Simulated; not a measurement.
The system is LaSb.

```xyz
2
Lattice="0.0000 3.2450 3.2450 3.2450 0.0000 3.2450 3.2450 3.2450 0.0000" Properties=species:S:1:pos:R:3 pbc="T T T"
La    0.0000    0.0000    0.0000
Sb    3.2450    3.2450    3.2450
```

Program: an electronic-structure code. Alike in all runs: potentials or basis built-in PAW; no spin polarisation; cell as given; cutoff (eV) 420; smearing fermi-dirac 0.05 eV. Hardware: 2 threads of AMD EPYC 7R13 Processor (Zen 3), on a shared host.

**Question.** Order these runs on this cell by their wall time, lowest first.
A. task projected density of states; level PBEsol+U; U La f U = 8 eV; k mesh 7 × 7 × 7; hubbard projectors ortho-atomic (the default); double counting fll (the default)
B. task single point; level PBE0; k mesh 6 × 6 × 6
C. task band structure; level HSE06; k mesh 6 × 6 × 6; points for each segment of the path 4

**Answer.** A (4.1 s), B (42 s), C (140 s).

Caveats: the magnetic or orbital state may not be the lowest; U without spin polarisation on a metal has little footing (some runs); the U is typed as a test and isn't derived for this compound (some runs).

Not every run made on this cell is shown here.
